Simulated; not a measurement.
# NaH: the effect of functional

NaH:

```xyz
2
Lattice="0.0000 2.4721 2.4721 2.4721 0.0000 2.4721 2.4721 2.4721 0.0000" Properties=species:S:1:pos:R:3 pbc="T T T"
Na    0.0000    0.0000    0.0000
H     2.4721    2.4721    2.4721
```

The cell isn't the ideal one: volume scaled by 1.04.

Alike in all runs:

```yaml
Program: an electronic-structure code
Task: single point
Potentials_or_basis: all-electron LAPW, scalar-relativistic
Basis_error_allowed: 0.001 eV/atom
k_mesh: 9 × 9 × 9
Occupations: fermi-dirac, width 0.05 eV
Spin: no spin polarisation
```

```csv
functional,cutoff,gap on the mesh (eV),pressure (GPa)
LDA,147 eV (chosen from the basis error),3.60,-3.2
PBEsol,147 eV (chosen from the basis error),3.76,-1.9
r2SCAN,148 eV (chosen from the basis error),?,?
```

Q: What does the run with functional r2SCAN give?

A: gap on the mesh 4.53 eV; pressure -1.9 GPa.

Caveats: an odd mesh through Γ misses points on the zone boundary, where band edges often lie.

Wall time of the runs with 2 atoms in the input: PBEsol single point, 1.3 s; r2SCAN single point, 1.4 s; LDA single point, 2.4 s. They ran on one thread of Intel Xeon 6975P-C (Granite Rapids). This isn't a like-for-like benchmark. The hosts were shared, and the program was a development build.
